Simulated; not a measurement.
Runs of the program on RbCaH3. Symmetry: Pm-3m, No. 221, cubic system. Conventional cell: a = 4.547 Å, b = 4.547 Å, c = 4.547 Å, α = 90.00°, β = 90.00°, γ = 90.00°. Rb (site symmetry m-3m) has 12 H at 3.22 Å as nearest neighbours. Ca (site symmetry m-3m) has 6 H at 2.27 Å as nearest neighbours. Around H (site symmetry 4/mmm) lie 2 Ca at 2.27 Å.

```tsv
level	gap on the mesh (eV)	pressure (GPa)	relaxed volume (Å³/atom)
r2SCAN+D3(BJ)	3.75	0.0	(c)
r2SCAN+D3(BJ)-ATM	3.76	0.0	18.10
r2SCAN+D4	3.76	0.0	18.26
r2SCAN	3.77	0.0	(b)
r2SCAN+rVV10	(a)	0.0	18.12
```

Alike in all rows: task relaxation of cell and atoms; potentials or basis built-in PAW; no spin polarisation; cell relaxed; k mesh 6 × 6 × 6; cutoff (eV) 500; smearing fermi-dirac 0.05 eV.

Q: Fill in the values left out.

A: (a) 3.71; (b) 18.43; (c) 18.02.

Caveats: the plane-wave basis is chosen anew once the cell has moved, so the energies of steps on either side of that aren't comparable; the PAW data sets come from PBE, with cores solved anew for the run's functional, which leaves a small shift of forces and pressure; the dispersion damping was fitted for another functional or another form of the correction (some runs).

A k mesh can miss the band edges, and the runs leave out spin-orbit coupling on Rb.

Time and hardware: 5 timed runs behind this (inputs of 5 atoms) took 11 to 29 s of wall time each (median 11 s), on 2 threads of AMD EPYC 7R43 (Zen 3). Of these: r2SCAN+D3(BJ) cell relaxation, 11 s; r2SCAN cell relaxation, 11 s; r2SCAN+D4 cell relaxation, 11 s. This isn't a like-for-like benchmark. The hosts were shared, so the times are rough. The program was a development build.
